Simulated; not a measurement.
The system is ZrSeS.

```xyz
3
Lattice="3.7500 0.0000 0.0000 -1.8750 3.2476 0.0000 0.0000 0.0000 6.2348" Properties=species:S:1:pos:R:3 pbc="T T T"
Zr    0.0000    0.0000    0.0780
Se    1.8750    1.0825    4.6972
S     0.0000    2.1651    1.4596
```

The cell comes from a database or a generator and needn't be the stable form of this composition.

| Property | Result |
| --- | --- |
| Program | unnamed code |
| Task | relaxation of cell and atoms |
| Functional | PBEsol |
| Potentials or basis | built-in PAW |
| Cutoff | 420 eV (not typed: the program's choice for these potentials) |
| k mesh | 8 × 8 × 5 |
| Occupations | fermi-dirac, width 0.05 eV |
| Spin | no spin polarisation |
| Hubbard terms | Zr d U = 6 eV |

At the start: volume 25.31 Å³/atom.

**Question.** Where does the relaxation end?

**Answer.** It ends after 7 steps and the volume is 26.01 Å³/atom (+2.8 %); space group P3m1 (No. 156, to 0.05 Å).

Step by step:
| step | energy change (eV) | largest force (eV/Å) | volume (Å³) |
| --- | --- | --- | --- |
| 1 | 0.0000 | 0.3065 | 75.93 |
| 2 | -0.0171 | 0.2069 | 81.73 |
| 3 | -0.0368 | 0.0111 | 79.05 |
| 4 | -0.0371 | 0.0016 | 78.60 |
| 5 | -0.0373 | 0.0068 | 78.12 |
| 6 | -0.0374 | 0.0007 | 78.04 |
| 7 | -0.0377 | 0.0007 | 78.04 |

Final structure:
```
Zr Se S
1.0
     3.83634    0.00000    0.00000
    -1.91817    3.32237    0.00000
     0.00000    0.00000    6.12300
Zr Se S
1 1 1
Direct
  0.00000 0.00000 0.01224
  0.66667 0.33333 0.75174
  0.33333 0.66667 0.23602
```

Caveat: the plane-wave basis is chosen anew once the cell has moved, so the energies of steps on either side of that aren't comparable; this functional lacks dispersion, which binds the layers, so the pressure and a relaxed spacing across them are unreliable; the PAW data sets come from PBE, with cores solved anew for the run's functional, which leaves a small shift of forces and pressure.

Cost: the PBEsol+U cell relaxation behind this (3 atoms in its input) took 92 s of wall time on 2 threads of Intel Xeon at 2.5 GHz (Skylake/Cascade Lake), with a peak memory of 0.5 GiB. The command was `dft run input.yaml --threads 2 --pin off --max-ram 5632MiB --backend cpu --events-out ev --progress --plain --runs-dir out`. The host was shared, and the program was a development build.
